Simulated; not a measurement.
Notes on CsLaHgSe3

```
Hg La Cs Se
1.0
     4.44248    0.00000    0.00000
     2.22124   -7.93951    0.00000
     0.00000    0.00000  -11.51478
Hg La Cs Se
2 2 2 6
Direct
  0.45581 0.08838 0.75000
  0.54419 0.91162 0.25000
  0.00000 0.00000 0.00000
  0.00000 0.00000 0.50000
  0.74254 0.51492 0.75000
  0.25746 0.48508 0.25000
  0.37349 0.25302 0.94740
  0.62651 0.74698 0.44740
  0.62651 0.74698 0.05260
  0.37349 0.25302 0.55260
  0.06187 0.87626 0.75000
  0.93813 0.12374 0.25000
```

Method: PBE, no spin polarisation; PAW, plane waves to 420 eV, 6×6×3 Γ-centred mesh, fermi-dirac occupations (width 0.1 eV), atoms fixed.

**Electronic structure.** The gap is 1.49 eV, direct at the points sampled.
**Forces.** The largest is on Se7 (and as large on other atoms): 0.14 eV/Å, components (0.00, 0.09, -0.11). It makes 111° with the line to a nearest neighbour, Hg1 at 2.62 Å.
**Charges.** Bader charges in e: Cs +0.80, La +1.77, Hg +0.18, Se -0.93 to -0.88. In the mean La gives up most and Se takes most.
**Contacts.** Hg–Se at 2.62 Å: least valence density 0.43 e/Å³ and ELF 0.35 there. La–Se at 3.04 Å: least valence density 0.24 e/Å³ and ELF 0.26 there. Cs–Se at 3.63 Å: least valence density 0.07 e/Å³ and ELF 0.06 there, a closed-shell (ionic or weak) contact. These are pseudo-fields; inside the PAW spheres they differ from the all-electron ones.

Origin: a database entry at a rescaled volume. Caveats: no spin-orbit coupling, which can shift this gap by tenths of an eV; f levels without a U or exact exchange are poorly placed.

The run behind this (12 atoms in its input) took 3.8 min of wall time on one thread (processor not recorded). The program was a development build.
